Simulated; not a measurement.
Free-standing chains of the atoms of AlP, named by their start (strip: triangular double chain, ladder: square double chain); atoms and period are relaxed, and energies count from relaxed bulk AlP (F-43m, 20.55 Å³/atom, gap on the mesh 1.93 eV).

All numbers below come from DFT r2SCAN, scalar-relativistic, plane waves, PAW.

Cutoff 500 eV, Gaussian smearing of 0.05 eV, energies at zero smearing, symmetry of each start kept, collinear spin where a moment is listed.

```
          start atoms k mesh excess energy (eV per host atom) period (Å) gap on the mesh (eV) highest filled level or Fermi level under vacuum (eV) size of the moment (μB per cell)
   linear chain      2  1×1×15                             1.816       4.202                  1.55                                                   5.70                              0.00
dimerised chain      2  1×1×15                             1.816       4.203                  1.55                                                   5.70                              0.00
   zigzag chain      2  1×1×17                             1.631       3.961                  1.12                                                      -                              0.00
   ladder chain      4  1×1×15                             0.965       4.140                  1.77                                                      -                              0.00
    strip chain      2  1×1×28                             1.688       2.480                     0                                                      -                              0.06
```

An odd mesh misses points on the zone edge, so a gap read on it can be too wide.

Each run keeps its start's symmetry and one magnetic start, so lower states can exist. Rows stand on unlike meshes and boxes, so starts that end alike can differ by a few hundredths of an eV per atom.

Cost: 5 runs of about 28 core-minutes in all, on Intel Xeon Platinum 8259CL (Skylake/Cascade Lake) (shared hosts).